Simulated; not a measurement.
A plane-wave DFT run (scalar-relativistic PAW potentials unless the input names others): input and command.

```yaml
crystal:
  lattice:
    - [3.5332182985, 0.0, 0.0]
    - [0.0, 3.5332182985, 0.0]
    - [0.0, 0.0, 3.5332182985]
  atoms:
    - { symbol: Al, position: [0.0, 0.0, 0.0] }
    - { symbol: Ni, position: [0.0, 0.5, 0.5], spin: 0.3 }
    - { symbol: Ni, position: [0.5, 0.0, 0.5], spin: 0.3 }
    - { symbol: Ni, position: [0.5, 0.5, 0.0], spin: 0.3 }
basis:
  ecutwfc: 420
kpoints:
  mp_grid: { grid: [12, 12, 12] }
hamiltonian:
  xc: pbe
scf:
  occupations: { method: gaussian, width: 0.1 }
  conv_thr: 0.3
  max_iter: 75
output:
  forces: true
  eigenvalues: true
  stress: true
magnetization:
  spin_polarized: true
relax:
  adjacent_minimum: "off"
  f_tol: 0.008
  max_steps: 50
  cell: { stress_tol: 0.08, p_target: 3.0 }
```

```bash
dft run input.yaml --threads 1 --pin off --max-ram 2560MiB --backend cpu --events-out ev --progress --plain --runs-dir out
```

**Question.** Will this input run?

**Answer.** The program refuses it, because of a keyword of another program (scf.conv_thr: not typed → 0.3). Without that key it is accepted.

Abridged log:
```
Error: YAML parse error: error: line 19 column 3: unknown field `conv_thr`, expected one of max_iter, algorithm, n_extra_bands, self_checks, convergence, lower_state_search, omitted_lower_state_checks, lower_solution_reach, mixing, occupations, eigensolver, initial_density, exx
  --> <input>:19:3
   |
17 | scf:
18 |   occupations: { method: gaussian, width: 0.1 }
19 |   conv_thr: 0.3
   |   ^ unknown field `conv_thr`, expected one of max_iter, algorithm, n_extra_bands, self_checks, convergence, lower_state_search, omitted_lower_state_checks, lower_solution_reach, mixing, occupations, eigensolver, initial_density, exx
20 |   max_iter: 75
21 | output:
   |
```